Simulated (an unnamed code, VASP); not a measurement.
# GaP: VASP beside the unnamed code

```
Ga P
1.0
     3.57062    0.00000    0.00000
    -1.78531    3.09225    0.00000
     0.00000    0.00000    6.90517
Ga P
2 2
Direct
  0.66667 0.33333 0.49995
  0.33333 0.66667 0.99995
  0.66667 0.33333 0.87405
  0.33333 0.66667 0.37405
```

Change from the starting cell: strain -0.080 along x and y, +0.080 along z, atoms carried along.

Alike in both runs: task single point; functional PBE; k mesh 9 × 9 × 4; occupations gaussian, width 0.05 eV; no spin polarisation.

```csv
,VASP,unnamed code
version,VASP 6.6.1,unnamed code
potentials or method,"VASP PAW PBE potentials, release 64 (Ga_d, P)","scalar-relativistic, plane waves, PAW"
plane-wave cutoff (eV),520,420
valence electrons in the cell,36,36
```

VASP gave:

- gap on the k mesh at the Fermi level (eV): 0.35
- least direct gap on the mesh (eV): 0.35
- pressure (GPa): 11.9
- largest component of the traceless stress (GPa): 20.03
- rms of the force components (eV/Å): 0.642

Problem. Which values does the unnamed code return?

Solution. gap on the k mesh at the Fermi level (eV): 0.36; least direct gap on the mesh (eV): 0.36; pressure (GPa): 12.1; largest component of the traceless stress (GPa): 20.11; rms of the force components (eV/Å): 0.655.

Atom by atom the forces differ by 0.013 eV/Å (rms over components). With one functional, cell and mesh, what is left measures potentials, basis and numerics.

Caveats: an odd mesh through Γ misses points on the zone boundary, where band edges often lie; forces of over 1 eV/Å show positions far from the minimum, so gaps and moduli don't describe the material at rest.
